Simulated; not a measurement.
Run this with the program's Python interface and show what comes out.

Contents of `naluo2.xyz`:
```text
4
Lattice="1.64701376 0.95090384 5.45060314 -1.64701376 0.95090384 5.45060314 0.0 -1.90180768 5.45060314" Properties=species:S:1:pos:R:3 pbc="T T T"
Na    0.00000000    0.00000000    0.00000000
Lu    0.00000000    0.00000000    8.17590471
O    -0.00000000   -0.00000000    3.86360013
O    -0.00000000   -0.00000000   12.48820929
```

Script `eps_naluo2.py`:
```python
"""Response of NaLuO2 to an electric field."""

import dft as az
import numpy as np

naluo2 = az.Crystal.from_extxyz("naluo2.xyz")

# an insulator: whole occupations
base = (
    naluo2.calculation()
    .scf(tolerance=1e-10)
    .kpoints(6)
    .functional("lda")
    .pseudopotentials("paw")
    .occupations("fixed")
    .dielectric()
)
outcome = base.run(threads=1, pin="off")
response = outcome.dielectric
eps = np.asarray(response.eps_inf)

values = np.linalg.eigvalsh(eps)
print("principal values of eps_inf:", np.round(values, 3))
print("refractive indices:", np.round(np.sqrt(values), 3))
for site, z in zip(outcome.lattice.sites, response.zstar_e):
    print(f"{site.symbol:2s} Z* trace/3 = {np.trace(z) / 3:+.3f} e")
print(f"charge neutrality missed by {response.zstar_sum_residual_pre_e:.4f} e before the sum rule")
```

```console
$ python eps_naluo2.py
DeckWarning: basis.ecutwfc = 420 eV, auto-derived from the records' recommended cutoffs: set by Na (normal level)
principal values of eps_inf: [3.138 4.051 4.051]
refractive indices: [1.771 2.013 2.013]
Na Z* trace/3 = +1.114 e
Lu Z* trace/3 = +3.489 e
O  Z* trace/3 = -2.302 e
O  Z* trace/3 = -2.302 e
charge neutrality missed by 0.0010 e before the sum rule
```
(Warnings from the package without file and line.)

Caveats:
- The Fermi level of a run with fixed occupations marks the highest occupied state on its mesh, not mid-gap.
- Averages over directions belong to no single polarisation, least of all in layered crystals.
- Pressure is positive in compression.
- The structure comes from a database of computed cells and needn't be a stable or known phase.
- This is the electronic (clamped-ion) response; a semilocal gap that is too small tends to raise it. The typed mesh is that of the SCF; the response is solved on denser meshes that the run picks.
- Finished in 3.6 min on 1 thread of Arm Neoverse N1, on a shared host, peak memory 0.76 GiB.
